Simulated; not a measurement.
# MnPt (P4/mmm): a series of runs

Aim: see how the results for MnPt move with the level of theory and the settings. Levels: PBE, PBE+D3(BJ). Tasks: single point, relaxation of cell and atoms.

Everything below comes from runs of the program. Logs are shortened: lines on timing, memory, paths and dates and some standing lists are left out, and cuts for length are marked.

### 1 Starting point

Symmetry: P4/mmm, No. 123, tetragonal system. Conventional cell: a = 2.830 Å, b = 2.830 Å, c = 3.660 Å, α = 90.00°, β = 90.00°, γ = 90.00°. Around Pt (site symmetry 4/mmm) lie 8 Mn at 2.71 Å and 4 Pt at 2.83 Å. Mn (site symmetry 4/mmm) has 8 Pt at 2.71 Å and 4 Mn at 2.83 Å as nearest neighbours.

### 2 Single point, PBE, collinear spin, ferromagnetic start

input.yaml

```yaml
crystal:
  lattice:
    - [2.83, 0.0, 0.0]
    - [0.0, 2.83, 0.0]
    - [0.0, 0.0, 3.66]
  atoms:
    - { symbol: Pt, position: [0.5, 0.5, 0.5] }
    - { symbol: Mn, position: [0.0, 0.0, 0.0], spin: 4.0 }
kpoints:
  mp_grid: { grid: [9, 9, 7] }
scf:
  occupations: { method: gaussian, width: 0.016 }
hamiltonian:
  xc: pbe
  pseudopotentials: { kind: all_electron, lapw: { basis_error: 0.001 } }
magnetization:
  spin_polarized: true
output:
  forces: true
  stress: true
  eigenvalues: true
```

Potentials or basis: all-electron LAPW, scalar-relativistic.

Command:

```console
$ dft run input.yaml --threads 2 --pin off --max-ram 6144MiB --backend cpu --events-out ev --progress --plain --runs-dir out
```

Output:

```text
Warning: RAYON_NUM_THREADS=2 ignored (pool sized by the plan → 2); use --threads N
LAPW: plane waves up to 8.351 Å⁻¹, error target 1.0e-3 eV per atom; small_component_spin mean_spin; Mn in spheres of 1.315 Å, 15 of its electrons in bands, Dirac shells []; Pt in spheres of 1.397 Å, 42 of its electrons in bands, Dirac shells [] (how accurate: hamiltonian.pseudopotentials.lapw.basis_error, Limitations)
Engine: dft, aarch64-unknown-linux-gnu
Pseudopotentials: kind: all_electron
Pseudopotential: Pt, LAPW, valence charge 42, lapw/all_electron/scalar/gaussian/Pt, Koelling and Harmon's equation, gaussian nucleus
Pseudopotential: Mn, LAPW, valence charge 15, lapw/all_electron/scalar/gaussian/Mn, Koelling and Harmon's equation, gaussian nucleus
Functional definition: PBE
  parameter kappa = 0.804
  parameter beta = 0.06672455060314922
  exchange = pbe_x(kappa = kappa, mu = beta*pi^2/3)
  correlation = pbe_c(beta = beta)
Crystal: 2 atoms, lattice volume = 29.313 Å³
Basis set: ecut = 265.71886752690176 eV, 285 PW (Γ), exchange–correlation at level 2
Bands: 37, of which v1, the nominal top of the filled ones, is band 29 counted from 1 (28 counted from 0)
Symmetry: 16 space group operations
Space group: P4/mmm (ITA 123), of the structure as read, at distance tolerance 3.1e-5 Å
Magnetic group: BNS 123.339 (UNI 999), of the structure as read, at distance tolerance 3.1e-5 Å
k-points: 60 of 567
Non-local potential: Pt, projectors of the file, none
Non-local potential: Mn, projectors of the file, none
Initial density: superposition of atomic densities (chi_scale 0.1, normalization cell)
Starting moments: Σ|m| = 4 μB on 1 of 2 sites
Initial wavefunctions: plane waves of lowest kinetic energy (no species holds an atomic orbital)
Functional: x = pbe(κ = 0.804, μ = 0.2195149727645171), c = pbe(β = 0.06672455060314922)
iter 1 solved again at ethr=4.21e-3 eV; its pass at ethr=1.00e-1 eV (dr2=2.40e0 eV) is discarded
SCF iter   1: F=—  HF=-532487.077119 eV  |F-HF|=—  |Δ(HF+E_count)|=         —  Δρ=4.51e-2 (↑2.54e-2 ↓4.51e-2)  dr2=2.40e0  dr2_m=7.03e-2  M=3.395 μB ∫|m|=3.469 μB  β_m=0.30  ethr=4.21e-3  ⟨swp⟩=2.0  Hψ=28326  notcnv=0
Mixer restart at iter 1: flushing history
preconditioner: auto → Kerker (q_TF=auto, 3.048 Å⁻¹)  [metal: Δε(μ)=0.008 eV  Ē_g=10.899 eV  σ=0.016 eV  W_gap=0.29  n_scr=14 (ndim 8)  ℏωp=28.3 eV  f_vac=0.000  D(μ)=3.56/eV (n_scr^D=48)]
spin=Collinear: Kerker preconditioning applied to the charge; magnetization (m = ρ↑ − ρ↓) channel mixes plain (no charge-response kernel on spin).
iter 2 solved again at ethr=9.04e-5 eV; its pass at ethr=4.21e-3 eV (dr2=5.15e-2 eV) is discarded
SCF iter   2: F=—  HF=-532486.096536 eV  |F-HF|=—  |Δ(HF+E_count)|=   9.81e-1  Δρ=1.16e-2 (↑7.41e-3 ↓1.16e-2)  dr2=5.16e-2  dr2_m=1.45e-2  M=4.122 μB ∫|m|=4.173 μB  β_m=0.27  ethr=9.04e-5  ⟨swp⟩=2.1  Hψ=22668  notcnv=0
preconditioner: auto → none  [insulator: Δε(μ)=0.023 eV  Ē_g=11.503 eV  σ=0.016 eV  W_gap=0.67  n_scr=14 (ndim 8)  ℏωp=28.3 eV  f_vac=0.000  D(μ)=0.45/eV (n_scr^D=0)  ε∞_Penn≈7.0]
SCF iter   3: F=—  HF=-532486.049382 eV  |F-HF|=—  |Δ(HF+E_count)|=   4.72e-2  Δρ=8.47e-3 (↑4.29e-3 ↓8.47e-3)  dr2=8.96e-3  dr2_m=8.34e-3  M=4.096 μB ∫|m|=4.159 μB  β_m=0.64  ethr=9.04e-5  ⟨swp⟩=2.0  Hψ=13564  notcnv=0
SCF iter   4: F=—  HF=-532486.087466 eV  |F-HF|=—  |Δ(HF+E_count)|=         —  Δρ=6.64e-3 (↑5.75e-3 ↓6.64e-3)  dr2=7.41e-2  dr2_m=2.73e-3  M=4.186 μB ∫|m|=4.265 μB  β_m=0.69  ethr=1.57e-5  ⟨swp⟩=3.0  Hψ=14678  notcnv=0
the basis was enlarged: its passes take 2.2 MiB over the memory plan, 2 of 2 planned eigensolver slots
SCF iter   5: F=—  HF=-532486.069356 eV  |F-HF|=—  |Δ(HF+E_count)|=         —  Δρ=1.57e-3 (↑1.24e-3 ↓1.57e-3)  dr2=1.14e-3  dr2_m=4.13e-4  M=4.173 μB ∫|m|=4.272 μB  β_m=0.69  ethr=1.57e-5  ⟨swp⟩=3.0  Hψ=14147  notcnv=0
Mixer restart at iter 5: flushing history
SCF iter   6: F=—  HF=-532486.070848 eV  |F-HF|=—  |Δ(HF+E_count)|=   1.49e-3  Δρ=1.88e-3 (↑1.88e-3 ↓7.86e-4)  dr2=4.06e-3  dr2_m=1.22e-4  M=4.144 μB ∫|m|=4.248 μB  β_m=0.56  ethr=2.01e-6  ⟨swp⟩=3.0  Hψ=14354  notcnv=0
SCF iter   7: F=—  HF=-532486.068552 eV  |F-HF|=—  |Δ(HF+E_count)|=   2.30e-3  Δρ=7.82e-4 (↑4.01e-4 ↓7.82e-4)  dr2=4.45e-4  dr2_m=5.31e-5  M=4.163 μB ∫|m|=4.267 μB  β_m=0.56  ethr=2.01e-6  ⟨swp⟩=2.5  Hψ=13457  notcnv=0
SCF iter   8: F=—  HF=-532486.068475 eV  |F-HF|=—  |Δ(HF+E_count)|=   7.71e-5  Δρ=2.25e-4 (↑2.25e-4 ↓7.58e-5)  dr2=2.26e-5  dr2_m=4.35e-6  M=4.160 μB ∫|m|=4.266 μB  β_m=0.47  ethr=7.81e-7  ⟨swp⟩=2.0  Hψ=12557  notcnv=0
SCF iter   9: F=—  HF=-532486.068389 eV  |F-HF|=—  |Δ(HF+E_count)|=   8.59e-5  Δρ=1.00e-4 (↑1.00e-4 ↓9.73e-5)  dr2=1.48e-7  dr2_m=2.58e-6  M=4.155 μB ∫|m|=4.262 μB  β_m=0.56  ethr=3.96e-8  ⟨swp⟩=2.4  Hψ=12626  notcnv=0
SCF iter  10: F=—  HF=-532486.068392 eV  |F-HF|=—  |Δ(HF+E_count)|=   2.86e-6  Δρ=9.21e-5 (↑9.21e-5 ↓7.76e-5)  dr2=2.97e-7  dr2_m=1.88e-6  M=4.153 μB ∫|m|=4.261 μB  β_m=0.78  ethr=2.60e-10  ⟨swp⟩=3.0  Hψ=13569  notcnv=0
SCF iter  11: F=—  HF=-532486.068391 eV  |F-HF|=—  |Δ(HF+E_count)|=   1.06e-6  Δρ=1.38e-5 (↑1.31e-5 ↓1.38e-5)  dr2=1.70e-8  dr2_m=4.48e-8  M=4.152 μB ∫|m|=4.260 μB  β_m=0.77  ethr=2.60e-10  ⟨swp⟩=3.0  Hψ=13567  notcnv=0
SCF iter  12: F=—  HF=-532486.068391 eV  |F-HF|=—  |Δ(HF+E_count)|=   5.31e-8  Δρ=2.75e-6 (↑2.04e-6 ↓2.75e-6)  dr2=7.27e-9  dr2_m=9.45e-10  M=4.152 μB ∫|m|=4.260 μB  β_m=0.78  ethr=2.99e-11  ⟨swp⟩=2.7  Hψ=12780  notcnv=0
SCF iter  13: F=-532486.068391 eV  HF=-532486.068391 eV  |F-HF|=2.56e-9  |Δ(HF+E_count)|=   2.10e-9  Δρ=8.82e-7 (↑6.10e-7 ↓8.82e-7)  dr2=9.56e-10  dr2_m=4.07e-11  M=4.152 μB ∫|m|=4.260 μB  ethr=1.28e-11  ⟨swp⟩=2.5  Hψ=12624  notcnv=0
SCF 1 converged in 13 iterations: F = -532486.068391 eV  dr2 = 9.56e-10
SCF converged after 13 iterations
Magnetization: 4.1519 μB (30.5759 up, 26.4241 down)
Absolute magnetization: 4.2602 μB (∫|ρ↑−ρ↓|)
Spin contamination: 0.1042 ħ² per cell (⟨S²⟩ above its minimum at these occupations)
Per-site moments (μB) at R_I (Å): [(0.349519173690652, 1.3966228004304162), (3.7790092616070705, 1.3150832641815093)]
Free energy (F): -532486.068391 eV
Harris-Foulkes:  -532486.068391 eV  (|F-HF|=2.56e-9)
Internal energy: -532486.068064 eV  (E = F + TS)
E sigma→0 (E₀):  -532486.068227 eV
Entropy (-TS):   -0.000327 eV (-0.164 meV/atom)
Fermi energy:    22.368817 eV
--- Per-component energies (eV) ---
  E_band       = -3704.056372
  E_kinetic    = 600820.749854
  E_xc         = -11119.619988
  E_electrostatic = -1122187.197930  (all electrons and nuclei)
  E_smearing   = -0.000327  (= −TS)
  E_closure    = 0.000000  (closes the sum)
  E_atoms      = -532469.954151  (free atoms, spherical and without spin; not in F)
  Σ components = -532486.068391   (vs F -532486.068391, Δ=0.00e0)
  Basis errors (estimates in eV, not in F): energy 2.5e-4 per atom: plane waves 2.1e-4 (1.1e-4 summed), levels above the bands 0.0e0, relativity 4.3e-8, radial functions 4.6e-5, core shells 8.0e-8; eigenvalues (radial functions only) 4.4e-6; not estimated: angular momenta, meshes, grids; target (lapw.basis_error) 1.0e-3; muffin-tin radii Mn 1.315 Å, Pt 1.397 Å
--- Forces (eV/Å), atoms counted from 1 ---
  atom   1  Pt     0.00000000     0.00000000     0.00000000
  atom   2  Mn    -0.00000000     0.00000000     0.00000000
  max |Σ_I F_I| component: 5.42e-30 eV/Å
--- Stress (GPa, compression-positive) ---
        5.709969       0.000000       0.000000
        0.000000       5.709969       0.000000
        0.000000       0.000000       1.537842
  P = ⅓ Tr σ = 4.3193 GPa (43.193 kbar)
--- Band table (eV; the first three rows and the last of 120) ---
  k-point 0 ↑: bands = ["-280.8294", "-280.8195", "-280.8098", "-280.8098", "-280.7714", "-76.1191", "-58.6412", "-44.5696", "-44.5676", "-44.5676", "-44.5602", "-44.5329", "-44.5329", "-44.5258", "-30.3579", "-30.2781", "-30.2781", "-27.3491", "-27.3491", "-27.3255", "13.0766", "16.3326", "16.5047", "19.1023", "19.1023", "19.7424", "20.3878", "21.0271", "21.9391", "22.2829", "22.2829", "25.2879", "32.6431", "32.8317", "32.8317", "38.8445", "39.8859"]
  k-point 1 ↑: bands = ["-280.8294", "-280.8195", "-280.8098", "-280.8098", "-280.7714", "-76.1191", "-58.6412", "-44.5696", "-44.5676", "-44.5676", "-44.5602", "-44.5329", "-44.5329", "-44.5258", "-30.3577", "-30.2776", "-30.2776", "-27.3497", "-27.3497", "-27.3287", "13.3462", "16.4464", "16.6001", "19.1970", "19.1970", "19.5973", "20.4547", "20.9188", "21.8588", "22.0176", "22.0176", "24.0672", "33.4041", "33.4041", "34.1722", "38.2002", "40.4369"]
  k-point 2 ↑: bands = ["-280.8294", "-280.8195", "-280.8098", "-280.8098", "-280.7714", "-76.1190", "-58.6412", "-44.5696", "-44.5676", "-44.5676", "-44.5603", "-44.5329", "-44.5329", "-44.5258", "-30.3573", "-30.2764", "-30.2764", "-27.3510", "-27.3510", "-27.3359", "14.0884", "16.7037", "16.8528", "19.2346", "19.4792", "19.4792", "20.6277", "20.6422", "21.3878", "21.3878", "21.6416", "21.9495", "34.9257", "34.9257", "36.9131", "37.5718", "40.4834"]
  k-point 59 ↓: bands = ["-280.7830", "-280.7787", "-280.7787", "-280.7761", "-280.7495", "-75.8615", "-54.5500", "-44.5116", "-44.5058", "-44.5058", "-44.4983", "-44.4924", "-44.4868", "-44.4868", "-30.1590", "-30.1586", "-30.0349", "-23.4433", "-23.4431", "-23.3587", "17.0975", "17.9234", "17.9937", "20.1738", "21.3702", "21.4748", "21.6768", "23.0247", "24.5322", "25.3539", "28.2957", "29.9460", "29.9588", "31.1195", "31.8458", "32.1576", "33.5990"]
```

It took 25 s on 2 threads of Arm Neoverse V2, shared host; peak memory 0.58 GiB.

What came out:

| Property | Result |
| --- | --- |
| Free energy | -532486.0684 eV |
| Pressure | 4.3 GPa |
| Band gap on the k mesh | none (metal or under the smearing width) |
| Net moment | 4.15 μB per cell |
| Absolute moment | 4.26 μB per cell |
| Site moments | Pt +0.35; Mn +3.78 μB |

### 3 Single point, PBE, collinear spin, ferromagnetic start

input.yaml, as its differences from that of step 2:

```diff
@@ -11,3 +11,3 @@
 scf:
-  occupations: { method: gaussian, width: 0.016 }
+  occupations: { method: gaussian, width: 0.027 }
 hamiltonian:
```

Potentials or basis: all-electron LAPW, scalar-relativistic.

Command:

```console
$ dft run input.yaml --threads 2 --pin off --max-ram 6144MiB --backend cpu --events-out ev --progress --plain --runs-dir out
```

Wall time 25 s (2 threads of Arm Neoverse V2, shared host); peak memory 0.58 GiB.

It converged, with:

* Free energy: -532486.0687 eV
* Pressure: 4.4 GPa
* Band gap on the k mesh: none (metal or under the smearing width)
* Net moment: 4.16 μB per cell
* Absolute moment: 4.27 μB per cell
* Site moments: Pt +0.35; Mn +3.79 μB

Stress tensor (GPa, compression positive):
```
5.93 0.00 0.00
0.00 5.93 0.00
0.00 0.00 1.48
```

Levels at points of the mesh, in eV from the Fermi level:
Spin up:
| k point | band 28 | band 29 | band 30 | band 31 | band 32 | band 33 | band 34 | band 35 |
| --- | --- | --- | --- | --- | --- | --- | --- | --- |
| (0.00, 0.00, 0.00) | -1.34 | -0.43 | -0.09 | -0.09 | 2.92 | 10.27 | 10.46 | 10.46 |
Spin down:
```csv
k point,band 24,band 25,band 26,band 27,band 28,band 29
"(0.00, 0.00, 0.00)",-2.30,-2.30,-1.04,0.51,1.71,2.53
```

The run has no spin-orbit coupling, so splittings on Pt are missing.

### 4 Relaxation of cell and atoms, PBE+D3(BJ), collinear spin, ferromagnetic start

input.yaml, as its differences from that of step 3:

```diff
@@ -11,5 +11,6 @@
 scf:
-  occupations: { method: gaussian, width: 0.027 }
+  occupations: { method: fermi_dirac, width: 0.05 }
 hamiltonian:
   xc: pbe
+  dispersion: d3bj
   pseudopotentials: { kind: all_electron, lapw: { basis_error: 0.001 } }
@@ -20,2 +21,5 @@
   stress: true
-  eigenvalues: true
+relax:
+  f_tol: 0.02
+  max_steps: 60
+  cell: {}
```

Command:

```console
$ dft run input.yaml --threads 2 --pin off --max-ram 6144MiB --backend cpu --events-out ev --progress --plain --runs-dir out
```

It took 95 s on 2 threads of Arm Neoverse V2, shared host; peak memory 0.62 GiB.

It converged, with:

```yaml
Free_energy: -532487.1165 eV
Relaxed_volume: 14.68 Å³/atom
Relaxed_cell: a = 2.924 Å, b = 2.924 Å, c = 3.433 Å, α = 90.00°, β = 90.00°, γ = 90.00°
Space_group_after_relaxing_to_0.05_Å: P4/mmm (No. 123)
Energy_gained_by_relaxing: 17.1 meV/atom
Ionic_steps: 6
Pressure_after_relaxing: 0.0 GPa
Net_moment: 4.41 μB per cell
Absolute_moment: 4.47 μB per cell
Site_moments: Pt +0.46; Mn +3.88 μB
```

The path:
```
step  energy change (eV)  largest force (eV/Å)  volume (Å³)
   1              0.0000                0.0000        29.31
   2             -0.0174                0.0000        28.99
   3             -0.0315                0.0000        29.39
   4             -0.0338                0.0000        29.35
   5             -0.0341                0.0000        29.36
   6             -0.0342                0.0000        29.36
```

Final structure:
```cif
data_structure
_symmetry_space_group_name_H-M 'P 1'
_symmetry_Int_Tables_number 1
_cell_length_a 2.9245
_cell_length_b 2.9245
_cell_length_c 3.4327
_cell_angle_alpha 90.000
_cell_angle_beta 90.000
_cell_angle_gamma 90.000
_cell_volume 29.36
loop_
_atom_site_label
_atom_site_type_symbol
_atom_site_fract_x
_atom_site_fract_y
_atom_site_fract_z
_atom_site_occupancy
Pt1 Pt 0.50000 0.50000 0.50000 1
Mn1 Mn 0.00000 0.00000 0.00000 1
```

### 5 Overview

```csv
task,level,cell,cutoff (eV),smearing,gap on the mesh (eV),pressure (GPa),moment (μB)
single point,PBE,as given,266,gaussian 0.016 eV,none,4.3,4.15
single point,PBE,as given,266,gaussian 0.027 eV,none,4.4,4.16
relaxation of cell and atoms,PBE+D3(BJ),relaxed,-,fermi-dirac 0.05 eV,-,0.0,4.41
```

Alike in all rows: potentials or basis all-electron LAPW, scalar-relativistic; spin collinear, ferromagnetic start; k mesh 9 × 9 × 7; basis error allowed 0.001 eV/atom.

Compare energies only between runs with the same functional and basis.
